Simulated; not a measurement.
RbBr: the effect of functional

RbBr:

```
CELL_PARAMETERS angstrom
0.00000 3.40400 3.40400
3.40400 0.00000 3.40400
3.40400 3.40400 0.00000
ATOMIC_POSITIONS crystal
Rb 0.00000 0.00000 0.00000
Br 0.50000 0.50000 0.50000
```

The cell isn't the ideal one: volume scaled by 0.98.

Alike in all runs:

| Item | Value |
| --- | --- |
| Program | unnamed code |
| Task | single point |
| Potentials or basis | all-electron LAPW, scalar-relativistic |
| Cutoff | 121 eV (chosen from the basis error) |
| Basis error allowed | 0.001 eV/atom |
| k mesh | 7 × 7 × 7 |
| Occupations | fermi-dirac, width 0.05 eV |
| Spin | no spin polarisation |

```csv
functional,gap on the mesh (eV),pressure (GPa)
LDA,?,?
PBEsol,4.26,0.2
r2SCAN,5.02,0.8
```

Q: What does the run with functional LDA give?

A: gap on the mesh 4.00 eV; pressure -1.0 GPa.

Caveats: an odd mesh through Γ misses points on the zone boundary, where band edges often lie (some runs).

Runs at the PBE level aren't shown here.

Wall times with 2 atoms in the input: PBEsol single point, 4.8 s; LDA single point, 5 s; r2SCAN single point, 6.8 s. They ran on one thread of Arm Neoverse V1. The times give a sense of scale, and aren't a controlled comparison. The hosts were shared with other jobs. The program was a development build.
